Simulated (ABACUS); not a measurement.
# GaAs (F-43m) in ABACUS: notebook

Runs on GaAs. Level: PBE. Tasks: single point.

Program: ABACUS 3.10.1. These are calculated values, not measurements. Logs are shortened: lines on timing, memory, paths and dates and some standing lists are left out, and cuts for length are marked.

**Measured values to compare with.**

“Evidence of valence band perturbations in GaAsN/GaAs(001): A combined variable-angle spectroscopic ellipsometry and modulated photoreflectance investigation”, 2008, arxiv:0805.2212 reports, for a bulk crystal of GaAs at 300 K: band gap 1.418 ± 0.005 eV (direct).

The runs below are set against these values where they give the same quantity.

## (1) Starting point

The structure is cubic, space group F-43m (No. 216). The conventional cell has a = 5.654 Å, b = 5.654 Å, c = 5.654 Å, α = 90.00°, β = 90.00°, γ = 90.00°. As (site symmetry -43m) has 4 Ga at 2.45 Å as nearest neighbours. Ga (site symmetry -43m) is surrounded by 4 As at 2.45 Å.

## (2) Single point, PBE

INPUT

```
INPUT_PARAMETERS
suffix              GaAs
calculation         scf
basis_type          lcao
pseudo_dir          ./
orbital_dir         ./
symmetry            1
dft_functional      pbe
ecutwfc             100
pseudo_rcut         10
nspin               1
nbands              18
ks_solver           genelpa
smearing_method     fd
smearing_sigma      0.00367493
scf_thr             1e-07
scf_nmax            100
mixing_type         broyden
mixing_beta         0.7
cal_force           1
cal_stress          1
out_mul             1
```

STRU

```
ATOMIC_SPECIES
As 74.9216 As.upf
Ga 69.7230 Ga.upf

NUMERICAL_ORBITAL
As_confined-atom_7au_2s2p2d.orb
Ga_confined-atom_8au_2s2p2d.orb

LATTICE_CONSTANT
1.8897261246

LATTICE_VECTORS
0.0000000000 2.8268500000 2.8268500000
2.8268500000 0.0000000000 2.8268500000
2.8268500000 2.8268500000 0.0000000000

ATOMIC_POSITIONS
Direct

As
0.0
1
0.7500000000 0.7500000000 0.7500000000 1 1 1

Ga
0.0
1
0.0000000000 0.0000000000 0.0000000000 1 1 1
```

KPT

```
K_POINTS
0
Gamma
8 8 8 0 0 0
```

Potentials or basis: PseudoDojo NC SR 0.4.1 PBE standard, DZP LCAO (the cutoffs set its grid).

The run is started by

```bash
OMP_NUM_THREADS=1 mpirun -np 4 abacus > log
```

running log:

```text
ABACUS v3.10.1

               Atomic-orbital Based Ab-initio Computation at UStc

 ------------------------------------------------------------------------------------

 READING GENERAL INFORMATION
                           global_out_dir = OUT.GaAs/
                           global_in_card = INPUT
                               pseudo_dir = ./
                              orbital_dir = ./
                                    DSIZE = 4
                                    GSIZE = 1

 READING UNITCELL INFORMATION
                                    ntype = 2
                  lattice constant (Bohr) = 1.88973
              lattice constant (Angstrom) = 1

 READING ATOM TYPE 1
                               atom label = As
                      L=0, number of zeta = 2
                      L=1, number of zeta = 2
                      L=2, number of zeta = 2
             number of atom for this type = 1

 READING ATOM TYPE 2
                               atom label = Ga
                      L=0, number of zeta = 2
                      L=1, number of zeta = 2
                      L=2, number of zeta = 2
             number of atom for this type = 1

                        TOTAL ATOM NUMBER = 2
DIRECT COORDINATES
    atom                   x                   y                   z     mag                  vx                  vy                  vz
taud_As1            0.7500000000        0.7500000000        0.7500000000  0.0000        0.0000000000        0.0000000000        0.0000000000
taud_Ga1            0.0000000000        0.0000000000        0.0000000000  0.0000        0.0000000000        0.0000000000        0.0000000000

                          Volume (Bohr^3) = 304.884
                             Volume (A^3) = 45.1791

 Lattice vectors: (Cartesian coordinate: in unit of a_0)
                   +0            +2.82685            +2.82685
             +2.82685                  +0            +2.82685
             +2.82685            +2.82685                  +0
 Reciprocal vectors: (Cartesian coordinate: in unit of 2 pi/a_0)
            -0.176875           +0.176875           +0.176875
            +0.176875           -0.176875           +0.176875
            +0.176875           +0.176875           -0.176875
 The esolver type has been set to : ksdft_lcao

                PAO radial cut off (Bohr) = 10

 Read in pseudopotential file is As.upf
                     pseudopotential type = NC
          exchange-correlation functional = PBE
                 nonlocal core correction = 1
                        valence electrons = 15
                                     lmax = 2
                           number of zeta = 3
                     number of projectors = 6
                           L of projector = 0
[... 5 lines left out ...]
                PAO radial cut off (Bohr) = 10

 Read in pseudopotential file is Ga.upf
                     pseudopotential type = NC
          exchange-correlation functional = PBE
                 nonlocal core correction = 1
                        valence electrons = 13
                                     lmax = 2
                           number of zeta = 3
                     number of projectors = 6
                           L of projector = 0
                           L of projector = 0
                           L of projector = 1
                           L of projector = 1
                           L of projector = 2
                           L of projector = 2
     initial pseudo atomic orbital number = 18

 SETUP THE ELECTRONS NUMBER
            electron number of element As = 15
      total electron number of element As = 15
            electron number of element Ga = 13
      total electron number of element Ga = 13
            AUTOSET number of electrons:  = 28
                           occupied bands = 14
                                   NLOCAL = 36
                                   NBANDS = 18
                                   NBANDS = 18
                                   NLOCAL = 36

%%%%%%%%%%%%%%%%%%%%%%%%%%%%%%%%%%%%%%%%%%%%%%%%%%%%%%%%%%%%%%%%%%%%%%%%%%%%%%%%%%%%%%%%%%%%%%%%%%%%%%%%%%
 Warning: the number of valence electrons in pseudopotential > 5 for As: [Ar] 3d10 4s2 4p3
 Warning: the number of valence electrons in pseudopotential > 3 for Ga: [Ar] 3d10 4s2 4p1
 Pseudopotentials with additional electrons can yield (more) accurate outcomes, but may be less efficient.
 If you're confident that your chosen pseudopotential is appropriate, you can safely ignore this warning.
%%%%%%%%%%%%%%%%%%%%%%%%%%%%%%%%%%%%%%%%%%%%%%%%%%%%%%%%%%%%%%%%%%%%%%%%%%%%%%%%%%%%%%%%%%%%%%%%%%%%%%%%%%

 SETUP THE PLANE WAVE BASIS
 energy cutoff for charge/potential (unit:Ry) = 400
            fft grid for charge/potential = [ 50, 50, 50 ]
[... 78 lines left out ...]
(for reciprocal lattice: )
                             BRAVAIS TYPE = 2
                     BRAVAIS LATTICE NAME = 02. Cubic I (body-centered)
                                    ibrav = 2
                       right hand lattice = 1
(for k-lattice: )
                             BRAVAIS TYPE = 2
                     BRAVAIS LATTICE NAME = 02. Cubic I (body-centered)
                                    ibrav = 2
                       right hand lattice = 1
                        ROTATION MATRICES = 48
                               nkstot_ibz = 29
K-POINTS REDUCTION ACCORDING TO SYMMETRY
     IBZ    DIRECT_X    DIRECT_Y    DIRECT_Z  WEIGHT  ibz2bz
       1  0.00000000  0.00000000  0.00000000  0.0020       0
       2  0.12500000  0.12500000  0.12500000  0.0156       1
       3  0.25000000  0.25000000  0.25000000  0.0156       2
       4  0.37500000  0.37500000  0.37500000  0.0156       3
       5  0.50000000  0.50000000  0.50000000  0.0078       4
       6  0.12500000  0.12500000  0.00000000  0.0117       9
[... 21 lines left out ...]
      28 -0.12500000  0.50000000  0.37500000  0.0234     101
      29  0.50000000  0.25000000 -0.25000000  0.0117     166

                               nkstot now = 29
[... K-POINTS DIRECT COORDINATES: 29 rows ...]

           k-point number in this process = 29
       minimum distributed K point number = 29
[... stars of the k points ...]

[... K-POINTS CARTESIAN COORDINATES: 29 rows ...]

[... K-POINTS DIRECT COORDINATES: 29 rows ...]

 SETUP PLANE WAVES FOR WAVE FUNCTIONS
     energy cutoff for wavefunc (unit:Ry) = 100
              fft grid for wave functions = [ 50, 50, 50 ]
                    number of plane waves = 6423
                         number of sticks = 451

 PARALLEL PW FOR WAVE FUNCTIONS
     PROC   COLUMNS(POT)             PW
        1            113           1607
        2            113           1606
        3            113           1606
        4            112           1604
 --------------- sum -------------------
        4            451           6423

 SET NONLOCAL PSEUDOPOTENTIAL PROJECTORS
 SET NONLOCAL PSEUDOPOTENTIAL PROJECTORS
 max number of nonlocal projetors among all species is 6

 -------------------------------------------
 SELF-CONSISTENT
 -------------------------------------------

 SETUP SEARCHING RADIUS FOR PROGRAM TO SEARCH ADJACENT ATOMS
                  longest orb rcut (Bohr) = 8
   longest nonlocal projector rcut (Bohr) = 1.94
                     search radius (Bohr) = 19.9
              searching radius is (Bohr)) = 19.9
         searching radius unit is (Bohr)) = 1.89
                         PeriodicBoundary = 1
                        Radius(unit:lat0) = 10.5
                                   glayer = [ 5, 5, 5 ]
                             glayer_minus = [ 4, 4, 4 ]

Find the coordinate range of the input atom(unit:lat0).
                                  min_tau = [ -22.6, -22.6, -22.6 ]
                                  max_tau = [ 26.9, 26.9, 26.9 ]
                                BoxNumber = [ 9, 9, 9 ]

 SETUP EXTENDED REAL SPACE GRID FOR GRID INTEGRATION
                          real space grid = [ 50, 50, 50 ]
                 big cell numbers in grid = [ 10, 10, 10 ]
             meshcell numbers in big cell = [ 5, 5, 5 ]
                        extended fft grid = [ 13, 13, 13 ]
                dimension of extened grid = [ 37, 37, 37 ]
                            UnitCellTotal = 125
              Atom number in sub-FFT-grid = 2
    Local orbitals number in sub-FFT-grid = 36
                                ParaV.nnr = 23814
                                 init_chg = atomic

 LCAO ALGORITHM --------------- ION=   1  ELEC=   1--------------------------------

 Density error is 0.0367785534556
----------------------------------------------------------
     Energy           Rydberg                 eV
----------------------------------------------------------
 E_KohnSham     -365.1068373110      -4967.5333661891
 E_Harris       -364.6373098289      -4961.1451170644
 E_Fermi        0.6496460021         8.8388873117
----------------------------------------------------------
[... 80 lines left out ...]
 Density error is 3.5412165764e-08
----------------------------------------------------------
     Energy           Rydberg                 eV
----------------------------------------------------------
 E_KohnSham     -365.1145444632      -4967.6382273738
 E_KS(sigma->0) -365.1145442426      -4967.6382243723
 E_Harris       -365.1145470165      -4967.6382621131
 E_band         -21.7551347316       -295.9937931070
 E_one_elec     -192.0153318846      -2612.5026169915
 E_Hartree      114.6936979801       1560.4878172209
 E_xc           -89.4400763368       -1216.8946677353
 E_Ewald        -198.3528337807      -2698.7287538649
 E_entropy(-TS) -0.0000004412        -0.0000060031
 E_descf        0.0000000000         0.0000000000
 E_exx          0.0000000000         0.0000000000
 E_Fermi        0.6749169810         9.1827166179
----------------------------------------------------------

 charge density convergence is achieved
 final etot is -4967.6382274 eV
 EFERMI = 9.1827166179 eV

 STATE ENERGY(eV) AND OCCUPATIONS    NSPIN == 1
 1/29 kpoint (Cartesian) = 0.0000 0.0000 0.0000 (1262 pws)
       1       -26.3774     0.00390625
       2       -26.3774     0.00390625
       3       -26.3774     0.00390625
       4       -26.3630     0.00390625
       5       -26.3630     0.00390625
       6       -6.07511     0.00390625
[... 98 lines left out ...]
       5       -26.3628      0.0234375
       6       -6.09490      0.0234375
[... 10 lines left out ...]
      17        13.5441    3.07038e-40
      18        13.5441    3.07038e-40

[... levels at 23 further k points ...]

 correction force for each atom along direction 1 is 0.00930782
 correction force for each atom along direction 2 is 0.00211739
 correction force for each atom along direction 3 is 0.00415007
------------------------------------------------------------------------------------------
 TOTAL-FORCE (eV/Angstrom)
------------------------------------------------------------------------------------------
                       As1         0.0000000000         0.0000000000         0.0000000000
                       Ga1         0.0000000000         0.0000000000         0.0000000000
------------------------------------------------------------------------------------------

----------------------------------------------------------------
 TOTAL-STRESS (KBAR)
----------------------------------------------------------------
        46.0254138033         0.0000000000        -0.0000000000
         0.0000000000        46.0254138033        -0.0000000000
         0.0000000000         0.0000000000        46.0254138033
----------------------------------------------------------------
 TOTAL-PRESSURE: 46.025414 KBAR

 --------------------------------------------
 !FINAL_ETOT_IS -4967.6382273737826836 eV
 --------------------------------------------
```

Wall time 3.6 s (4 MPI ranks of INTEL XEON PLATINUM 8581C at 2.30GHz (Emerald Rapids), shared host); peak memory 0.48 GiB.

What came out:

* Free energy: -4967.6382 eV
* Pressure: 4.6 GPa
* Band gap on the k mesh: 0.68 eV, direct
* Mulliken charges: As +0.25; Ga -0.25 e

Caveat: the atomic orbitals were generated for these runs and aren't a published set; Mulliken charges move with the basis; the basis of atomic orbitals isn't converged, which shifts pressures, moduli and gaps.

## (3) Single point, PBE (atoms moved at random, drawn with an rms of 0.05 Å)

INPUT is that of step 2.

Changes to STRU since step 2:

```diff
@@ -22,3 +22,3 @@
 1
-0.7500000000 0.7500000000 0.7500000000 1 1 1
+0.7579050000 0.7397830000 0.7594210000 1 1 1
 
@@ -27,2 +27,2 @@
 1
-0.0000000000 0.0000000000 0.0000000000 1 1 1
+0.0096460000 0.0093300000 -0.0205510000 1 1 1
```

KPT is that of step 2.

Potentials or basis: PseudoDojo NC SR 0.4.1 PBE standard, DZP LCAO (the cutoffs set its grid).

The run is started by

```bash
OMP_NUM_THREADS=1 mpirun -np 4 abacus > log
```

running log:

```text
ABACUS v3.10.1

               Atomic-orbital Based Ab-initio Computation at UStc

 ------------------------------------------------------------------------------------

 READING GENERAL INFORMATION
                           global_out_dir = OUT.GaAs/
                           global_in_card = INPUT
                               pseudo_dir = ./
                              orbital_dir = ./
                                    DSIZE = 4
                                    GSIZE = 1

 READING UNITCELL INFORMATION
                                    ntype = 2
                  lattice constant (Bohr) = 1.88973
              lattice constant (Angstrom) = 1

 READING ATOM TYPE 1
                               atom label = As
                      L=0, number of zeta = 2
                      L=1, number of zeta = 2
                      L=2, number of zeta = 2
             number of atom for this type = 1

 READING ATOM TYPE 2
                               atom label = Ga
                      L=0, number of zeta = 2
                      L=1, number of zeta = 2
                      L=2, number of zeta = 2
             number of atom for this type = 1

                        TOTAL ATOM NUMBER = 2
[... 338 lines left out ...]
 E_KohnSham     -365.1106644743      -4967.5854374170
 E_KS(sigma->0) -365.1106621604      -4967.5854059347
 E_Harris       -365.1106660961      -4967.5854594822
 E_band         -21.7754267334       -296.2698799559
 E_one_elec     -192.1770969216      -2614.7035432322
 E_Hartree      114.7651773729       1561.4603442523
 E_xc           -89.4411553152       -1216.9093479893
 E_Ewald        -198.2575849826      -2697.4328274831
 E_entropy(-TS) -0.0000046278        -0.0000629647
 E_descf        0.0000000000         0.0000000000
 E_exx          0.0000000000         0.0000000000
 E_Fermi        0.6847970870         9.3171423565
----------------------------------------------------------

 charge density convergence is achieved
 final etot is -4967.5854374 eV
 EFERMI = 9.3171423565 eV

 STATE ENERGY(eV) AND OCCUPATIONS    NSPIN == 1
 1/260 kpoint (Cartesian) = 0.0000 0.0000 0.0000 (1262 pws)
       1       -26.4028     0.00390625
       2       -26.3981     0.00390625
       3       -26.3635     0.00390625
       4       -26.3551     0.00390625
       5       -26.3523     0.00390625
       6       -6.12200     0.00390625
[... 98 lines left out ...]
       5       -26.3524     0.00781250
       6       -6.13417     0.00781250
[... 10 lines left out ...]
      17        13.0262    4.74935e-35
      18        13.1951    1.61779e-36

[... levels at 254 further k points ...]

 correction force for each atom along direction 1 is -1.56399e-06
 correction force for each atom along direction 2 is -2.53028e-06
 correction force for each atom along direction 3 is 2.79597e-07
------------------------------------------------------------------------------------------
 TOTAL-FORCE (eV/Angstrom)
------------------------------------------------------------------------------------------
                       As1        -0.1673111500        -0.7861764219         0.5660458801
                       Ga1         0.1673111500         0.7861764219        -0.5660458801
------------------------------------------------------------------------------------------

----------------------------------------------------------------
 TOTAL-STRESS (KBAR)
----------------------------------------------------------------
        50.4953779517       -18.2671745971        25.2576635624
       -18.2671745971        48.0425989993         5.9008404426
        25.2576635624         5.9008404426        49.2498708026
----------------------------------------------------------------
 TOTAL-PRESSURE: 49.262616 KBAR

 --------------------------------------------
 !FINAL_ETOT_IS -4967.5854374170285155 eV
 --------------------------------------------
```

stdout:

```text
ABACUS v3.10.1

               Atomic-orbital Based Ab-initio Computation at UStc

%%%%%%%%%%%%%%%%%%%%%%%%%%%%%%%%%%%%%%%%%%%%%%%%%%%%%%%%%%%%%%%%%%%%%%%%%%%%%%%%%%%%%%%%%%%%%%%%%%%%%%%%%
 Warning: the number of valence electrons in pseudopotential > 5 for As: [Ar] 3d10 4s2 4p3
[... 36 lines left out ...]
 TOTAL-STRESS (KBAR)
----------------------------------------------------------------
        50.4953779517       -18.2671745971        25.2576635624
       -18.2671745971        48.0425989993         5.9008404426
        25.2576635624         5.9008404426        49.2498708026
----------------------------------------------------------------
 TOTAL-PRESSURE: 49.262616 KBAR
```

mulliken.txt:

```text
 0
CALCULATE THE MULLIkEN ANALYSIS FOR EACH ATOM
 Total charge:	28
Decomposed Mulliken populations
0                             Zeta of As              Spin 1
[... 51 lines left out ...]
dx^2-y^2                               0              1.9984
dxy                                    0              1.9954
SUM OVER M                                            9.9829
dz^2                                   1              0.0517
dxz                                    1              0.0762
dyz                                    1              0.0764
dx^2-y^2                               1              0.0517
dxy                                    1              0.0763
SUM OVER M                                            0.3322
SUM OVER M+Zeta                                      10.3151

SUM OVER M+Zeta+L                                    13.2464

Total Charge on atom:                 Ga             13.2464
```

Run time: 5.6 s. Hardware: 4 MPI ranks of INTEL XEON PLATINUM 8581C at 2.30GHz (Emerald Rapids), shared host; peak memory 0.56 GiB.

Results:

| Property | Result |
| --- | --- |
| Free energy | -4967.5854 eV |
| Pressure | 4.9 GPa |
| Largest force | 0.983 eV/Å |
| Band gap on the k mesh | 0.34 eV, direct |
| Mulliken charges | As +0.25; Ga -0.25 e |

Forces in eV/Å, atoms in the order of the input:
```
As  -0.167 -0.786  0.566
Ga   0.167  0.786 -0.566
```

Caveat: the atomic orbitals were generated for these runs and aren't a published set; Mulliken charges move with the basis; the basis of atomic orbitals isn't converged, which shifts pressures, moduli and gaps. A k mesh can miss the band edges.

(Continued in part 2 of 2.)
